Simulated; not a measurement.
AlPt3: a run of the program with trial settings.

```yaml
crystal:
  lattice:
    - [3.88993174, 0.0, 0.0]
    - [0.0, 3.88993174, 0.0]
    - [0.0, 0.0, 3.88993174]
  atoms:
    - { symbol: Al, position: [0.0, 0.0, 0.0] }
    - { symbol: Pt, position: [0.0, 0.5, 0.5] }
    - { symbol: Pt, position: [0.5, 0.5, 0.0] }
    - { symbol: Pt, position: [0.5, 0.0, 0.5] }
basis:
  ecutwfc: 420
kpoints:
  mp_grid: { grid: [4, 4, 4] }
hamiltonian:
  xc: pbe
  dispersion: none
scf:
  occupations: { method: gaussian, width: 0.1 }
output:
  forces: true
  stress: true
  eigenvalues: true
  dos: { method: smearing }
```

Command:

```bash
dft run input.yaml --threads 1 --pin off --max-ram 1331MiB --backend cpu --events-out ev --progress --plain --runs-dir out
```

From the log (HF is the Harris–Foulkes energy, dr2 the density residual in eV):

```text
Pseudopotential: Al, paw, valence charge 3, recommended cutoff 420 eV (normal)
Pseudopotential: Pt, paw, valence charge 18, recommended cutoff 420 eV (normal)
Crystal: 4 atoms, lattice volume = 58.861 Å³
Basis set: ecut = 420 eV, 1189 PW (Γ), exchange–correlation on 54×54×54 points (8 copies of the dense FFT grid, shifted against one another)
Bands: 35, of which v1, the nominal top of the filled ones, is band 29 counted from 1 (28 counted from 0)
Symmetry: 48 space group operations
Space group: Pm-3m (ITA 221), of the structure as read, at distance tolerance 3.9e-5 Å
k-points: 10 of 64
Initial density: superposition of atomic densities, corrected by the library's trained network
SCF iter   1: HF=-38109.345032 eV  Δρ=3.42e-3  dr2=1.37e-3
SCF iter   2: HF=-38109.348201 eV  Δρ=1.91e-3  dr2=4.73e-4
SCF iter   3: HF=-38109.348768 eV  Δρ=1.64e-4  dr2=9.20e-6
SCF iter   4: HF=-38109.348866 eV  Δρ=5.62e-5  dr2=1.56e-6
SCF iter   5: F=-38109.348866 eV  HF=-38109.348866 eV  Δρ=9.71e-6  dr2=3.11e-8
SCF iter   6: F=-38109.348866 eV  HF=-38109.348866 eV  Δρ=2.37e-6  dr2=1.54e-9
SCF 1 converged in 6 iterations: F = -38109.348866 eV  dr2 = 1.54e-9
SCF converged after 6 iterations
Free energy (F): -38109.348866 eV
E sigma→0 (E₀):  -38109.345582 eV
Entropy (-TS):   -0.006569 eV (-1.642 meV/atom)
Fermi energy:    20.250903 eV
--- Forces (eV/Å), atoms counted from 1 ---
  atom   1  Al     0.00000000     0.00000000     0.00000000
  atom   2  Pt     0.00000000    -0.00000000     0.00000000
  atom   3  Pt     0.00000000    -0.00000000     0.00000000
  atom   4  Pt     0.00000000    -0.00000000     0.00000000
--- Stress (GPa, compression-positive) ---
        5.562426       0.000000      -0.000000
       -0.000000       5.562426       0.000000
        0.000000       0.000000       5.562426
  P = ⅓ Tr σ = 5.5624 GPa (55.624 kbar)
```

Settings here are deliberately varied, not converged.

Run times: of two timed runs behind this (PBE single point; inputs of 4 atoms), the shorter needed 3.7 s of wall time and the longer 4.4 s, on one thread (processor not recorded). The program was a development build.
